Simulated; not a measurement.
## CaNi2 under changes of volume

One of the cells (15.073 Å³/atom); the others are scaled copies at fixed shape and fractional positions:

```
Ni Ca
1.0
     0.00000    3.56266    3.56266
     3.56266    0.00000    3.56266
     3.56266    3.56266    0.00000
Ni Ca
4 2
Direct
  0.12500 0.12500 0.62500
  0.12500 0.62500 0.12500
  0.62500 0.12500 0.12500
  0.12500 0.12500 0.12500
  0.75000 0.75000 0.75000
  0.50000 0.50000 0.50000
```

The cell is a database's computed one.

```yaml
Program: an electronic-structure code
Functional: PBE
Potentials_or_basis: built-in PAW earlier set
Cutoff: 1080 eV
Density_cutoff: 4320 eV
k_mesh: 7 × 7 × 7
Occupations: fermi-dirac, width 0.05 eV
Spin: collinear spin, ferromagnetic start
Starting_moments: "[1.0, 1.0, 1.0, 1.0, 0.0, 0.0] μB"
```

```csv
volume (Å³/atom),energy over the lowest point (meV/atom),pressure (GPa)
14.169,39.51,10.3
14.470,22.83,7.6
14.772,11.00,5.1
15.073,3.54,2.9
15.375,?,?
15.676,0.00,-0.8
15.978,3.18,-2.4
```

What does the run at 15.375 Å³/atom give?

Energy over the lowest point 0.00 meV/atom; pressure 1.0 GPa.

Worked out: A Birch-Murnaghan fit of order 3 (a polynomial in V^(-2/3)) to the other rows has its minimum at 15.52 Å³/atom with B0 = V·E''(V) = 92 GPa and B' = 4.5. It gives 0.00 meV/atom at 15.375 Å³/atom, against the run's 0.00, and -dE/dV = 0.9 GPa, against 1.0.

Energies are extrapolated to zero smearing.

Caveats: the starting moments weren't kept.

Timing: 7 timed runs behind this (PBE single point; inputs of 6 atoms) took 12 to 17 s of wall time each (median 14 s), on 2 threads of AMD EPYC 9B45 (Zen 5). Launch command: `dft run input.yaml --threads 2 --pin off --max-ram 5120MiB --backend cpu --events-out ev --progress --plain --runs-dir out`. The hosts were shared, and the program was a development build.
